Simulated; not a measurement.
Crystal: LiMnAs.

```
As Mn Li
1.0
     4.26300    0.00000    0.00000
     0.00000    4.26300    0.00000
     0.00000    0.00000    6.17900
As Mn Li
2 2 2
Direct
  0.50000 0.00000 0.24200
  0.00000 0.50000 0.75800
  0.50000 0.50000 0.00000
  0.00000 0.00000 0.00000
  0.50000 0.50000 0.50000
  0.00000 0.00000 0.50000
```

```yaml
Program: an electronic-structure code
Task: relaxation of cell and atoms
Functional: PBE
Potentials_or_basis: built-in PAW
Cutoff: "420 eV (not typed: the program's choice for these potentials)"
k_mesh: 5 × 5 × 4
Occupations: fermi-dirac, width 0.05 eV
Spin: collinear spin, antiferromagnetic start
Starting_moments: "[0.0, 0.0, 4.0, -4.0, 0.0, 0.0] μB"
Hubbard_terms: Mn d U = 3 eV
```

At the start: volume 18.72 Å³/atom.

Q: Where does the relaxation end?

A: It ends after 5 steps and the volume is 19.21 Å³/atom (+2.7 %); space group P4/nmm (No. 129, to 0.05 Å); moment 0.00 μB per cell.

The path:
```csv
step,energy change (eV),largest force (eV/Å),volume (Å³)
1,0.0000,0.2410,112.29
2,-0.0191,0.0105,115.04
3,-0.0192,0.0014,115.29
4,-0.0198,0.0014,115.29
5,-0.0198,0.0014,115.29
```

Final structure:
```
As Mn Li
1.0
     4.31490    0.00000    0.00000
     0.00000    4.31490    0.00000
     0.00000    0.00000    6.19213
As Mn Li
2 2 2
Direct
  0.50000 0.00000 0.24475
  0.00000 0.50000 0.75525
  0.50000 0.50000 0.00000
  0.00000 0.00000 0.00000
  0.50000 0.50000 0.50000
  0.00000 0.00000 0.50000
```

Caveat: the magnetic or orbital state may not be the lowest; the plane-wave basis is chosen anew once the cell has moved, so the energies of steps on either side of that aren't comparable; the U is typed as a test and isn't derived for this compound.

The PBE+U cell relaxation behind this (6 atoms in its input) took 63 s of wall time on 2 threads of Arm Neoverse V1, with a peak memory of 0.53 GiB. The command was `dft run input.yaml --threads 2 --pin off --max-ram 5632MiB --backend cpu --events-out ev --progress --plain --runs-dir out`. The host was shared with other jobs. The program was a development build.
